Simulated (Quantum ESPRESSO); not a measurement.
The system is TlBr.

```xyz
2
Lattice="3.9800 0.0000 0.0000 0.0000 3.9800 0.0000 0.0000 0.0000 3.9800" Properties=species:S:1:pos:R:3 pbc="T T T"
Tl    0.0000    0.0000    0.0000
Br    1.9900    1.9900    1.9900
```

Base run:

```yaml
Program: Quantum ESPRESSO 7.5
Functional: PBEsol
Potentials_or_basis: SG15 PBE 1.2
Cutoff: 844 eV
Density_cutoff: 3374 eV
k_mesh: 7 × 7 × 7
Occupations: fermi-dirac, width 0.05 eV
Spin: no spin polarisation
```

Its results: pressure -1.1 GPa.

After a change of settings the same cell gave: pressure 0.4 GPa. Which change was it?
A. functional from PBEsol to BLYP
B. functional from PBEsol to rPW86PBE; dispersion from none to rVV10
C. functional from PBEsol to LDA
D. functional from PBEsol to RPBE

B.

Caveats: the potentials were made for another functional, which shifts forces and pressure.

Cost: 10 timed runs behind this (inputs of 2 atoms) took 87 s to 8.3 min of wall time each (median 1.7 min), on one thread of Intel Xeon Platinum 8259CL (Skylake/Cascade Lake). The hosts were shared with other jobs, which can slow a run.
